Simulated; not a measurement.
# Ag3SI: Wannier inputs, tried as typed

Aim: run 3 Wannier inputs for Ag3SI as typed, and read from each log whether it ends well.

Program: an electronic-structure code. Level of theory: plane waves, PAW; the settings change from run to run, as each input shows. These are calculated values, not measurements.

1 further run of the same task is left out (it didn't finish).

### Step 1. The structure to begin with

The structure is trigonal, space group R3 (No. 146). The conventional cell has a = 6.921 Å, b = 6.921 Å, c = 8.545 Å, α = 90.00°, β = 90.00°, γ = 120.00°. Around Ag (site symmetry 1) lie 2 S at 2.54 to 2.58 Å and 4 Ag at 3.01 to 3.14 Å and 2 I at 3.02 to 3.23 Å. S (site symmetry 3) has 6 Ag at 2.54 to 2.58 Å as nearest neighbours. I (site symmetry 3) is surrounded by 6 Ag at 3.02 to 3.23 Å.

Structure file:

```
Ag S I
1.0
     3.46030    1.99780    2.84840
    -3.46030    1.99780    2.84840
     0.00000   -3.99561    2.84840
Ag S I
3 1 1
Direct
  0.53310 0.88654 0.01893
  0.01893 0.53310 0.88654
  0.88654 0.01893 0.53310
  0.03593 0.03593 0.03593
  0.49440 0.49440 0.49440
```

Cell and atoms come from an earlier r2SCAN relaxation. No run includes spin-orbit coupling, which matters for I.

### Step 2. Try 1

Contents of input.yaml:

```yaml
crystal:
  lattice:
    - [3.4602986733, 1.9978043705, 2.8483989406]
    - [-3.4602986733, 1.9978043705, 2.8483989406]
    - [0.0, -3.995608741, 2.8483989406]
  atoms:
    - { symbol: Ag, position: [0.5331030266, 0.8865355149, 0.018929932] }
    - { symbol: Ag, position: [0.018929932, 0.5331030266, 0.8865355149] }
    - { symbol: Ag, position: [0.8865355149, 0.018929932, 0.5331030266] }
    - { symbol: S, position: [0.0359335401, 0.0359335401, 0.0359335401] }
    - { symbol: I, position: [0.4943979865, 0.4943979865, 0.4943979865] }
kpoints:
  mp_grid: { grid: [4, 4, 4] }
  band_path:
    path:
      - [[0.0, 0.0, 0.0], [0.5, 0.5, 0.5], [0.5053792613908, 0.4946207386092, 0.5]]
      - [[0.5, -0.4946207386092, 0.4946207386092], [0.5, 6.660527674141e-17, -4.073716180001e-18], [0.0, 0.0, 0.0], [0.4973103693046, -0.4973103693046, 2.45079521925e-17]]
      - [[0.5026896306954, 1.220106842088e-17, 0.4973103693046], [0.5, 1.220106842088e-17, 0.5], [0.0, 0.0, 0.0]]
    npoints: 10
hamiltonian:
  xc: pbe
scf:
  occupations: { method: fixed }
  n_extra_bands: 15
output:
  forces: false
  stress: false
  eigenvalues: true
  wannier:
    kmesh: [4, 4, 4]
    projections: [{ species: Ag, l: d, shell: 4 }]
    minimise: true
    write_hr: true
    conv_tol: 1.0e-08
    max_iter: 1000
    disentanglement: { window: [-10.31, 14.64] }
```

Started as:

```console
dft run input.yaml --threads 2 --pin off --max-ram 20275MiB --backend cpu --events-out ev --progress --plain --runs-dir out
```

What it wrote, shortened:

```text
scf.n_extra_bands = 15 over 40 filled bands (N_el = 80.0): the run solves 55 bands
[...]
Pseudopotentials: kind: paw
Pseudopotential: Ag, paw, valence charge 19, recommended cutoff 420 eV (normal), Ag.paw
Pseudopotential: S, paw, valence charge 6, recommended cutoff 420 eV (normal), S.paw
Pseudopotential: I, paw, valence charge 17, recommended cutoff 420 eV (normal), I.paw
Functional definition: PBE
[...]
Crystal: 5 atoms, lattice volume = 118.146 Å³
Basis set: ecut = 420 eV, 2319 PW (Γ)
Bands: 55, of which v1, the nominal top of the filled ones, is band 40 counted from 1 (39 counted from 0)
Symmetry: 3 space group operations
Space group: R3 (ITA 146), of the structure as read, at distance tolerance 4.9e-5 Å
k-points: 14 of 64 (time reversal used)
[...]
SCF iter   1: F=—  HF=-31187.069751 eV  |F-HF|=—  |Δ(HF+E_count)|=         —  Δρ=1.36e-3  dr2=2.81e-3  ethr=1.77e-3  ⟨swp⟩=5.4  Hψ=2532  notcnv=0  defer=179
[...]
SCF iter   7: F=-31187.070209 eV  HF=-31187.070209 eV  |F-HF|=1.19e-8  |Δ(HF+E_count)|=   4.15e-8  Δρ=2.38e-6  dr2=8.62e-9  ethr=1.25e-10  ⟨swp⟩=12.7  Hψ=3919  notcnv=0
[...]
NSCF: frozen V_eff on 73 k-points
NSCF: frozen V_eff on 16 k-points
the Wannier pass solved 16 of the 64 points of its mesh, and has the states at the others by symmetry: states obtained by the crystal's operations at points that were solved too leave a residual of 7.46e-13 eV (read by the count's bands and the next), within 1.67e-5 eV
SCF converged after 7 iterations
Free energy (F): -31187.070209 eV
[...]
E sigma→0 (E₀):  -31187.070209 eV
Fermi energy:    9.795483 eV
[...]
--- Band table (eV; the first three rows and the last of 14) ---
[...]
Wannier search: line search 1 of at most 1000: gauge-dependent spread (as the search counts it) 0.0465664 Å², largest recent change 2.9e-3 Å² and fall left 1.4e-4 Å² against conv_tol 1.0e-8 Å², 0 stops escaped
WARN: <dir> 300 periodic images of 282 elements of H(R) lie 4.88e-4 to 1.95e-3 Å beyond their element's nearest image, near the 9.77e-4 Å window within which an element is shared among its images; whether they share it moves the interpolated H(k) by 2.1e-3 eV (Frobenius norm, root mean [...]
```

Wall time 19 s (2 threads of AMD EPYC 7R13 (Zen 3), shared host); peak memory 0.71 GiB.

The windows are typed on the program's own energy scale, on which the last band filled by count tops at 9.86 eV.

The head of wannier.spreads.toml:

```toml
omega_i_ang2 = 10.934251436985605
omega_d_ang2 = 0.0009487976389536488
omega_od_ang2 = 0.03661905254661541
omega_total_ang2 = 10.971819287171174
least_projectability = 0.9729530091739317
# wannier90.x and postw90.x on this run's .mmn sum over other b-vectors or weights: another spread, other centres, another Hall conductivity
b_vectors_match_mmn = false
n_iter = 18
converged = true
rejected_fitted_steps = 0
dis_converged = true
dis_n_iter = 280
dis_n_moved = 0
```

The functions (centres in Å, on-site energies from the top of the filled bands):

| n | x | y | z | spread (Å²) | on-site (eV) | nearest atoms | distance (Å) |
| --- | --- | --- | --- | --- | --- | --- | --- |
| 1 | -1.223 | 2.762 | 4.097 | 0.739 | -3.188 | Ag1 | 0.00 |
| 2 | -1.231 | 2.766 | 4.106 | 0.722 | -3.190 | Ag1 | 0.01 |
| 3 | -1.217 | 2.761 | 4.098 | 0.733 | -3.191 | Ag1 | 0.01 |
| 4 | -1.209 | 2.755 | 4.086 | 0.752 | -3.233 | Ag1 | 0.02 |
| 5 | -1.222 | 2.762 | 4.099 | 0.711 | -3.093 | Ag1 | 0.00 |
| 6 | -1.781 | -2.424 | 4.086 | 0.752 | -3.233 | Ag2 | 0.02 |
| 7 | -1.782 | -2.435 | 4.098 | 0.733 | -3.191 | Ag2 | 0.01 |
| 8 | -1.780 | -2.449 | 4.106 | 0.722 | -3.190 | Ag2 | 0.01 |
| 9 | -1.780 | -2.440 | 4.097 | 0.739 | -3.188 | Ag2 | 0.00 |
| 10 | -1.781 | -2.440 | 4.099 | 0.711 | -3.093 | Ag2 | 0.00 |
| 11 | 2.990 | -0.331 | 4.086 | 0.752 | -3.233 | Ag3 | 0.02 |
| 12 | 2.999 | -0.326 | 4.098 | 0.733 | -3.191 | Ag3 | 0.01 |
| 13 | 3.011 | -0.317 | 4.106 | 0.722 | -3.190 | Ag3 | 0.01 |
| 14 | 3.003 | -0.323 | 4.099 | 0.711 | -3.093 | Ag3 | 0.00 |
| 15 | 3.003 | -0.321 | 4.097 | 0.739 | -3.188 | Ag3 | 0.00 |


### Step 3. Try 2

Edit input.yaml of step 2 so:

```diff
@@ -23,3 +23,3 @@
   occupations: { method: fixed }
-  n_extra_bands: 15
+  n_extra_bands: 6
 output:
@@ -30,7 +30,10 @@
     kmesh: [4, 4, 4]
-    projections: [{ species: Ag, l: d, shell: 4 }]
+    projections:
+      - { species: I, l: s, shell: 5 }
+      - { species: I, l: p, shell: 5 }
+      - { species: S, l: s, shell: 3 }
+      - { species: S, l: p, shell: 3 }
     minimise: true
     write_hr: true
-    conv_tol: 1.0e-08
+    conv_tol: 0.001
     max_iter: 1000
-    disentanglement: { window: [-10.31, 14.64] }
```

Started as:

```console
dft run input.yaml --threads 2 --pin off --max-ram 20275MiB --backend cpu --events-out ev --progress --plain --runs-dir out
```

What it wrote, shortened:

```text
scf.n_extra_bands = 6 over 40 filled bands (N_el = 80.0): the run solves 46 bands
[...]
Pseudopotentials: kind: paw
Pseudopotential: Ag, paw, valence charge 19, recommended cutoff 420 eV (normal), Ag.paw
Pseudopotential: S, paw, valence charge 6, recommended cutoff 420 eV (normal), S.paw
Pseudopotential: I, paw, valence charge 17, recommended cutoff 420 eV (normal), I.paw
Functional definition: PBE
[...]
Crystal: 5 atoms, lattice volume = 118.146 Å³
Basis set: ecut = 420 eV, 2319 PW (Γ)
Bands: 46, of which v1, the nominal top of the filled ones, is band 40 counted from 1 (39 counted from 0)
Symmetry: 3 space group operations
Space group: R3 (ITA 146), of the structure as read, at distance tolerance 4.9e-5 Å
k-points: 14 of 64 (time reversal used)
[...]
SCF iter   1: F=—  HF=-31187.069750 eV  |F-HF|=—  |Δ(HF+E_count)|=         —  Δρ=1.37e-3  dr2=2.80e-3  ethr=1.77e-3  ⟨swp⟩=5.7  Hψ=2123  notcnv=0  defer=54
[...]
SCF iter   7: F=-31187.070209 eV  HF=-31187.070209 eV  |F-HF|=1.18e-8  |Δ(HF+E_count)|=   5.45e-8  Δρ=2.84e-6  dr2=1.24e-8  ethr=1.25e-10  ⟨swp⟩=9.4  Hψ=2098  notcnv=0
[...]
NSCF: frozen V_eff on 73 k-points
NSCF: frozen V_eff on 16 k-points
the Wannier pass solved 16 of the 64 points of its mesh, and has the states at the others by symmetry: states obtained by the crystal's operations at points that were solved too leave a residual of 4.42e-13 eV (read by the count's bands and the next), within 1.67e-5 eV
SCF converged after 7 iterations
Free energy (F): -31187.070209 eV
[...]
E sigma→0 (E₀):  -31187.070209 eV
Fermi energy:    9.795492 eV
[...]
--- Band table (eV; the first three rows and the last of 14) ---
[...]
Wannier search: line search 1 of at most 1000: gauge-dependent spread (as the search counts it) 4.0260773 Å², largest recent change 6.5e-1 Å² and fall left 6.4e-2 Å² against conv_tol 1.0e-3 Å², 0 stops escaped
WARN: <dir> 6 periodic images of 6 elements of H(R) lie 4.88e-4 to 1.95e-3 Å beyond their element's nearest image, near the 9.77e-4 Å window within which an element is shared among its images; whether they share it moves the interpolated H(k) by 5.0e-3 eV (Frobenius norm, root mean square [...]
```

Wall time 12 s (2 threads of AMD EPYC 7R13 (Zen 3), shared host); peak memory 0.69 GiB.

wannier.win names the bands that the functions span: 18-19, combinations of 20-40 (counted from 1; 40 are filled). Combinations are drawn from entangled bands, so such a model needn't follow any one band.

The head of wannier.spreads.toml:

```toml
omega_i_ang2 = 30.529894725791422
omega_d_ang2 = 0.10019419693805123
omega_od_ang2 = 2.087064899396672
omega_total_ang2 = 32.71715382212614
least_projectability = 0.640347414018059
# wannier90.x and postw90.x on this run's .mmn sum over other b-vectors or weights: another spread, other centres, another Hall conductivity
b_vectors_match_mmn = false
n_iter = 13
converged = true
rejected_fitted_steps = 0
```

The functions (centres in Å, on-site energies from the top of the filled bands):

| n | x | y | z | spread (Å²) | on-site (eV) | nearest atoms | distance (Å) |
| --- | --- | --- | --- | --- | --- | --- | --- |
| 1 | -0.397 | -0.516 | 4.137 | 4.464 | -4.793 | I5 | 0.66 |
| 2 | 0.000 | 0.000 | 4.958 | 4.585 | -3.628 | I5 | 0.73 |
| 3 | 0.645 | -0.086 | 4.137 | 4.464 | -4.793 | I5 | 0.66 |
| 4 | -0.248 | 0.602 | 4.137 | 4.464 | -4.793 | I5 | 0.66 |
| 5 | -0.414 | 0.416 | 0.396 | 3.640 | -4.744 | S4 | 0.59 |
| 6 | 0.000 | 0.000 | -0.369 | 3.823 | -5.109 | S4 | 0.68 |
| 7 | 0.567 | 0.150 | 0.396 | 3.640 | -4.744 | S4 | 0.59 |
| 8 | -0.153 | -0.566 | 0.396 | 3.640 | -4.744 | S4 | 0.59 |

Along the path each interpolated band stays within 0.04, 0.03, 0.24, 0.30, 0.25, 0.36, 0.53, 0.53 eV of the nearest computed level, from the lowest band up.

### Step 4. Try 3

Edit input.yaml of step 3 so:

```diff
@@ -29,11 +29,7 @@
   wannier:
-    kmesh: [4, 4, 4]
-    projections:
-      - { species: I, l: s, shell: 5 }
-      - { species: I, l: p, shell: 5 }
-      - { species: S, l: s, shell: 3 }
-      - { species: S, l: p, shell: 3 }
+    kmesh: [2, 2, 2]
+    projections: [{ species: I, l: p, shell: 5 }, { species: S, l: p, shell: 3 }]
     minimise: true
     write_hr: true
-    conv_tol: 0.001
+    conv_tol: 1.0e-08
     max_iter: 1000
```

Started as:

```console
dft run input.yaml --threads 2 --pin off --max-ram 20275MiB --backend cpu --events-out ev --progress --plain --runs-dir out
```

What it wrote, shortened:

```text
scf.n_extra_bands = 6 over 40 filled bands (N_el = 80.0): the run solves 46 bands
[...]
Pseudopotentials: kind: paw
Pseudopotential: Ag, paw, valence charge 19, recommended cutoff 420 eV (normal), Ag.paw
Pseudopotential: S, paw, valence charge 6, recommended cutoff 420 eV (normal), S.paw
Pseudopotential: I, paw, valence charge 17, recommended cutoff 420 eV (normal), I.paw
Functional definition: PBE
[...]
Crystal: 5 atoms, lattice volume = 118.146 Å³
Basis set: ecut = 420 eV, 2319 PW (Γ)
Bands: 46, of which v1, the nominal top of the filled ones, is band 40 counted from 1 (39 counted from 0)
Symmetry: 3 space group operations
Space group: R3 (ITA 146), of the structure as read, at distance tolerance 4.9e-5 Å
k-points: 14 of 64 (time reversal used)
[...]
SCF iter   1: F=—  HF=-31187.069750 eV  |F-HF|=—  |Δ(HF+E_count)|=         —  Δρ=1.37e-3  dr2=2.80e-3  ethr=1.77e-3  ⟨swp⟩=5.7  Hψ=2123  notcnv=0  defer=54
[...]
SCF iter   7: F=-31187.070209 eV  HF=-31187.070209 eV  |F-HF|=1.18e-8  |Δ(HF+E_count)|=   5.45e-8  Δρ=2.84e-6  dr2=1.24e-8  ethr=1.25e-10  ⟨swp⟩=9.4  Hψ=2098  notcnv=0
[...]
NSCF: frozen V_eff on 73 k-points
NSCF: frozen V_eff on 5 k-points
the Wannier pass solved 5 of the 8 points of its mesh, and has the states at the others by symmetry: states obtained by the crystal's operations at points that were solved too leave a residual of 3.10e-13 eV (read by the count's bands and the next), within 3.33e-5 eV
SCF converged after 7 iterations
Free energy (F): -31187.070209 eV
[...]
E sigma→0 (E₀):  -31187.070209 eV
Fermi energy:    9.795492 eV
[...]
--- Band table (eV; the first three rows and the last of 14) ---
[...]
Wannier search: line search 1 of at most 1000: gauge-dependent spread (as the search counts it) 0.9291645 Å², largest recent change 8.6e-2 Å² and fall left 2.4e-3 Å² against conv_tol 1.0e-8 Å², 0 stops escaped
```

Wall time 10 s (2 threads of AMD EPYC 7R13 (Zen 3), shared host); peak memory 0.68 GiB.

wannier.win names the bands that the functions span: combinations of 20-40 (counted from 1; 40 are filled). Combinations are drawn from entangled bands, so such a model needn't follow any one band.

The head of wannier.spreads.toml:

```toml
omega_i_ang2 = 19.154337263302608
omega_d_ang2 = 0.19992999262414893
omega_od_ang2 = 0.4983283440981629
omega_total_ang2 = 19.85259560002492
least_projectability = 0.6597937912755875
# wannier90.x and postw90.x on this run's .mmn sum over other b-vectors or weights: another spread, other centres, another Hall conductivity
b_vectors_match_mmn = false
n_iter = 16
converged = true
rejected_fitted_steps = 1
```

The functions (centres in Å, on-site energies from the top of the filled bands):

| n | x | y | z | spread (Å²) | on-site (eV) | nearest atoms | distance (Å) |
| --- | --- | --- | --- | --- | --- | --- | --- |
| 1 | 0.011 | -0.136 | 4.322 | 3.541 | -1.946 | I5 | 0.17 |
| 2 | 0.112 | 0.077 | 4.322 | 3.541 | -1.946 | I5 | 0.17 |
| 3 | -0.123 | 0.059 | 4.322 | 3.541 | -1.946 | I5 | 0.17 |
| 4 | -0.062 | 0.140 | 0.123 | 3.077 | -2.212 | S4 | 0.24 |
| 5 | 0.152 | -0.017 | 0.123 | 3.077 | -2.212 | S4 | 0.24 |
| 6 | -0.091 | -0.123 | 0.123 | 3.077 | -2.212 | S4 | 0.24 |

Along the path each interpolated band stays within 0.28, 0.33, 0.29, 0.37, 0.53, 0.53 eV of the nearest computed level, from the lowest band up.

### Step 5. Summary

```tsv
try	settings	ended	result	time
1	PBE, 15 functions, 4×4×4, window -10.31 to 14.64 eV	converged	spread 10.97 Å²	19 s
2	PBE, 8 functions, 4×4×4	converged	spread 32.72 Å²	12 s
3	PBE, 6 functions, 2×2×2	converged	spread 19.85 Å²	10 s
```

**Reading.** 3 converged. Over the sound inputs the mean spread of a function spans 0.73 to 4.09 Å². These numbers test the settings; they aren't properties of the solid.
